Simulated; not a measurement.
**MnI2 under changes of volume**

One of the cells (34.071 Å³/atom); the others are scaled copies at fixed shape and fractional positions:

```
I Mn
1.0
     4.16000    0.00000    0.00000
    -2.08000    3.60267    0.00000
     0.00000    0.00000    6.82000
I Mn
2 1
Direct
  0.66667 0.33333 0.75000
  0.33333 0.66667 0.25000
  0.00000 0.00000 0.00000
```

```yaml
Program: an electronic-structure code
Functional: r2SCAN
Potentials_or_basis: built-in PAW
Cutoff: "500 eV (not typed: the program's choice for these potentials)"
k_mesh: 7 × 7 × 4
Occupations: fermi-dirac, width 0.05 eV
Spin: collinear spin, ferromagnetic start
Starting_moments: "[0.0, 0.0, 4.0] μB"
```

```csv
volume (Å³/atom),energy over the lowest point (meV/atom),pressure (GPa),gap on the mesh (eV),largest force (eV/Å)
32.026,7.71,1.7,1.91,0.063
32.708,2.13,0.9,1.99,0.169
33.389,0.00,0.1,2.06,0.268
34.071,0.96,-0.6,2.13,0.359
34.752,?,?,?,?
35.433,10.87,-1.7,2.25,0.522
36.115,19.28,-2.2,2.31,0.594
```

Q: What does the run at 34.752 Å³/atom give?

A: Energy over the lowest point 4.68 meV/atom; pressure -1.2 GPa; gap on the mesh 2.20 eV; largest force 0.444 eV/Å.

Worked out: A Birch-Murnaghan fit of order 3 (a polynomial in V^(-2/3)) to the other rows has its minimum at 33.51 Å³/atom with B0 = V·E''(V) = 35 GPa and B' = 4.5 at fixed shape and positions, which overstates the stiffness. It gives 4.68 meV/atom at 34.752 Å³/atom, against the run's 4.68, and -dE/dV = -1.2 GPa, against -1.2. A straight line through the other rows of the gap, of slope 3.3 eV per unit of ln V, gives 2.19 eV, against the run's 2.20.

Energies are extrapolated to zero smearing.

Caveats: the magnetic or orbital state may not be the lowest; odd divisions of the mesh miss points on the zone boundary, where band edges often lie, so the gap on the mesh can be too wide; spin-orbit coupling is left out, which moves the levels of the heavy elements; the cell's inner coordinates are idealised or old, which leaves forces on the atoms; the PAW data sets come from PBE, with cores solved anew for the run's functional, which leaves a small shift of forces and pressure.

A mesh can miss the band edges.

Run times: 7 timed runs behind this (r2SCAN single point; inputs of 3 atoms) took 18 to 28 s of wall time each (median 23 s), on 2 threads of Intel Xeon at 2.7 GHz. Launch command: `dft run input.yaml --threads 2 --pin off --max-ram 5632MiB --backend cpu --events-out ev --progress --plain --runs-dir out`. The hosts were shared, so the times are rough. The program was a development build.
